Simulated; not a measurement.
The system is MgB2.

```
CELL_PARAMETERS angstrom
3.08500 0.00000 0.00000
-1.54250 2.67169 0.00000
0.00000 0.00000 3.52300
ATOMIC_POSITIONS crystal
Mg 0.00000 0.00000 0.00000
B 0.66667 0.33333 0.50000
B 0.33333 0.66667 0.50000
```

Base run:

```yaml
Program: an electronic-structure code
Functional: LDA
Potentials_or_basis: all-electron LAPW, scalar-relativistic
Cutoff: 272 eV (chosen from the basis error)
Basis_error_allowed: 0.002 eV/atom
k_mesh: 10 × 10 × 8
Occupations: fermi-dirac, width 0.05 eV
Spin: no spin polarisation
```

Its results: pressure -7.5 GPa.

Question: The run is repeated on the same cell with these changes: functional from LDA to r2SCAN. What comes out?

Answer: Pressure -2.1 GPa.

Wall times with 3 atoms in the input: LDA band structure, 4.3 s; r2SCAN band structure, 4.8 s. They ran on 2 threads of Arm Neoverse V2. This isn't a like-for-like benchmark. The hosts were shared, and the program was a development build.
